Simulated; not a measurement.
**InBiO3, one structure, two calculations**

Cell: a Materials Project structure (computed, not necessarily an observed phase), taken as it stands.

Space group Pna2_1 (No. 33); a = 6.0548, b = 5.7105, c = 8.4185 Å.

| site | Wyckoff | site symmetry | x | y | z |
| --- | --- | --- | --- | --- | --- |
| In | 4a | 1 | 0.5006 | 0.9995 | 0.4848 |
| Bi | 4a | 1 | 0.9388 | 0.9983 | 0.2070 |
| O9 | 4a | 1 | 0.7929 | 0.8022 | 0.5651 |
| O10 | 4a | 1 | 0.4491 | 0.1163 | 0.7424 |
| O12 | 4a | 1 | 0.1619 | 0.1592 | 0.4711 |

One atom of each set is listed.

First run. The numbers come from a DFT calculation (PBE, plane waves and PAW, scalar-relativistic, 420 eV cutoff, Γ-centred 4×4×3 k-points, Fermi–Dirac smearing 0.02 eV).

```csv
site,V_zz (10²¹ V/m²),η
In,2.84,0.39
Bi,-18.00,0.95
O9,-3.84,0.73
O10,-4.17,0.77
O12,-6.11,0.25
```

Second run. The same atoms and settings, except that the functional is r2SCAN and the cutoff is 500 eV.

(1) What does the second run give?

Answers

(1) 

| site | V_zz | η | change of V_zz |
| --- | --- | --- | --- |
| In | 2.79 | 0.43 | -0.05 |
| Bi | -20.5 | 0.85 | -2.54 |
| O9 | -3.81 | 0.65 | +0.03 |
| O10 | -4.04 | 0.76 | +0.13 |
| O12 | -6.24 | 0.17 | -0.13 |

The largest change of V_zz is on Bi, from -18.00 to -20.5. In per cent, |V_zz| changes by -2 on In, +14 on Bi, -3 to +2 on O (all sites that start above 0.5).

Spin–orbit coupling is left out, which by the program's warning shifts gradients at and beside Bi by some per cent, and by up to a factor of two.
For the second run: At this cell the r2SCAN pressure is -5 GPa, so with r2SCAN the cell would shrink if it were relaxed. The entry's cell may itself be off. The largest force is 0.4 eV/Å, so the atoms aren't at the calculated equilibrium and relaxing them would move these values.

Of two timed runs behind this (inputs of 20 atoms), the shorter took 38 s of wall time and the longer 79 s, on one thread of Intel Xeon Platinum 8559C (Emerald Rapids). Launch command: `dft run input.yaml --threads 1 --pin off --max-ram 2560MiB --backend cpu --events-out ev --progress --plain --runs-dir out`. The hosts were shared with other jobs. The program was a development build.
